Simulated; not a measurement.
**Equilibrium volume of Ag by functional**

```
Ag
1.0
     2.93000    0.00000    0.00000
    -1.46500    2.53745    0.00000
     0.00000    0.00000    4.79000
Ag
2
Cartesian
  0.0000 1.6916 1.1975
  1.4650 0.8458 3.5925
```

The cell is COD entry 1509145, as deposited and not checked against the literature; nothing was relaxed.

All-electron LAPW, scalar-relativistic.

Sampling and basis: a Γ-centred 14×14×8 k mesh, Fermi–Dirac smearing of 0.05 eV, basis error target 0.25 meV/atom, no spin polarisation.

With PBE, a Birch–Murnaghan fit over five volumes gives V0 = 17.90 Å³/atom, B0 = 90.7 GPa and B0′ = 5.74. At the listed cell (17.81 Å³/atom) the functionals give these pressures:

| functional | P (GPa) |
| --- | --- |
| PBE | 0.47 |
| LDA | -10.60 |
| PBEsol | -6.25 |
| r²SCAN | -2.50 |

Problem. Taking the stiffness at this cell, B = B0 + B0′P = 93.3 GPa, to hold for all functionals, estimate each one's zero-pressure volume for this shape.

Solution. Murnaghan's form from the cell, V0 = V (1 − B0′P/B)^(−1/B0′), gives PBEsol 16.82, r²SCAN 17.37 Å³/atom, against 17.90 for PBE; in length, PBEsol -2.0 %, r²SCAN -1.0 % from PBE. Each functional's own stiffness differs, by 20 to 30 % at times, and the shifts of volume are uncertain by as much. LDA lies too far from zero pressure for this estimate.

Problem. A second PBEsol run at V/V(cell) = 0.96 gives -2.52 GPa. Use both PBEsol points to improve its estimate.

Solution. The mean modulus over that step is −ΔP/Δln V = 92 GPa. A Murnaghan curve with the same B0′ through both points has B0 = 117 GPa and V0 = 16.71 Å³/atom, which replaces the first estimate of 16.82.

Run times: 9 timed runs behind this (inputs of 2 atoms) took 21 to 38 s of wall time each (median 25 s), on one thread of AMD EPYC 7B13 (Zen 3) or Intel Xeon Platinum 8488C (Sapphire Rapids). Launch command: `dft run input.yaml --threads 1 --pin off --max-ram 2048MiB --backend cpu --events-out ev --progress --plain --runs-dir out`. The hosts were shared, and the program was a development build.
